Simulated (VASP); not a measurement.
Here is a VASP 6.6.1 calculation.

POSCAR

```
ZnPt
1.0
    2.8640000000      0.0000000000      0.0000000000
    0.0000000000      2.8640000000      0.0000000000
    0.0000000000      0.0000000000      3.5100000000
Pt Zn
1 1
Direct
    0.0000000000      0.0000000000      0.0000000000
    0.5000000000      0.5000000000      0.5000000000
```

Contents of INCAR.step1:

```
SYSTEM = ZnPt
  PREC = Accurate
  ENCUT = 520
  EDIFF = 1E-5
  ISMEAR = -1
  SIGMA = 0.05
  LREAL = .False.
  LASPH = .True.
  NELM = 80
  ALGO = Normal
  ISIF = 2
  LWAVE = .True.
  LCHARG = .False.
  LMAXMIX = 4
  GGA = PE
```

INCAR.step2

```
SYSTEM = ZnPt
  PREC = Accurate
  ENCUT = 520
  EDIFF = 1E-7
  ISMEAR = -1
  SIGMA = 0.05
  LREAL = .False.
  LASPH = .True.
  NELM = 80
  ALGO = Normal
  ISIF = 2
  LWAVE = .False.
  LCHARG = .False.
  LMAXMIX = 4
  METAGGA = MBJ
  ISTART = 1
```

KPOINTS

```
Automatic mesh
0
Gamma
  9 9 8
  0 0 0
```

File KPOINTS_OPT:

```
path GXMGZRAZ,XR,MA
20
line-mode
reciprocal
 0.0000000000  0.0000000000  0.0000000000  G
 0.0000000000  0.5000000000  0.0000000000  X

 0.0000000000  0.5000000000  0.0000000000  X
 0.5000000000  0.5000000000  0.0000000000  M

 0.5000000000  0.5000000000  0.0000000000  M
 0.0000000000  0.0000000000  0.0000000000  G

 0.0000000000  0.0000000000  0.0000000000  G
 0.0000000000  0.0000000000  0.5000000000  Z

 0.0000000000  0.0000000000  0.5000000000  Z
 0.0000000000  0.5000000000  0.5000000000  R

 0.0000000000  0.5000000000  0.5000000000  R
 0.5000000000  0.5000000000  0.5000000000  A

 0.5000000000  0.5000000000  0.5000000000  A
 0.0000000000  0.0000000000  0.5000000000  Z

 0.0000000000  0.5000000000  0.0000000000  X
 0.0000000000  0.5000000000  0.5000000000  R

 0.5000000000  0.5000000000  0.0000000000  M
 0.5000000000  0.5000000000  0.5000000000  A
```

Potentials or basis: VASP PAW PBE potentials, release 64 (Pt, Zn).

Command:

```console
$ cat potpaw_PBE.64/Pt/POTCAR potpaw_PBE.64/Zn/POTCAR > POTCAR
$ cp INCAR.step1 INCAR
$ mpirun -np 1 vasp_std > vasp.out
$ cp INCAR.step2 INCAR
$ mpirun -np 1 vasp_std > vasp.out
```

Task: What does it give for the band gap along the path?

Result: None (metal or under the smearing width).

Levels at the corners of the path, in eV from the Fermi level:
```tsv
point	band 9	band 10	band 11	band 12	band 13	band 14
Γ	-1.79	-1.79	-1.23	2.76	8.79	8.79
X	-3.92	-2.87	-1.86	1.09	9.22	9.67
X	-3.92	-2.87	-1.86	1.09	9.22	9.67
M	-2.89	-0.14	-0.14	0.06	4.95	6.08
M	-2.89	-0.14	-0.14	0.06	4.95	6.08
Γ	-1.79	-1.79	-1.23	2.76	8.79	8.79
Γ	-1.79	-1.79	-1.23	2.76	8.79	8.79
Z	-2.61	-2.61	-2.11	-1.29	12.27	14.06
Z	-2.61	-2.61	-2.11	-1.29	12.27	14.06
R	-1.87	-1.65	-1.47	-1.09	2.98	4.51
R	-1.87	-1.65	-1.47	-1.09	2.98	4.51
A	-1.54	0.07	3.54	5.09	5.09	5.34
A	-1.54	0.07	3.54	5.09	5.09	5.34
Z	-2.61	-2.61	-2.11	-1.29	12.27	14.08
X	-3.92	-2.87	-1.86	1.09	9.22	9.67
R	-1.87	-1.65	-1.47	-1.09	2.98	4.51
M	-2.89	-0.14	-0.14	0.06	4.95	6.08
A	-1.54	0.07	3.54	5.09	5.09	5.34
```

Caveat: spin-orbit coupling is left out, which moves the levels of the heavy elements.

Run time: the TB-mBJ band structure behind this (2 atoms in its input) took 4.3 min of wall time on one MPI rank of AMD EPYC 7571. The host was shared with other jobs, which can slow a run.
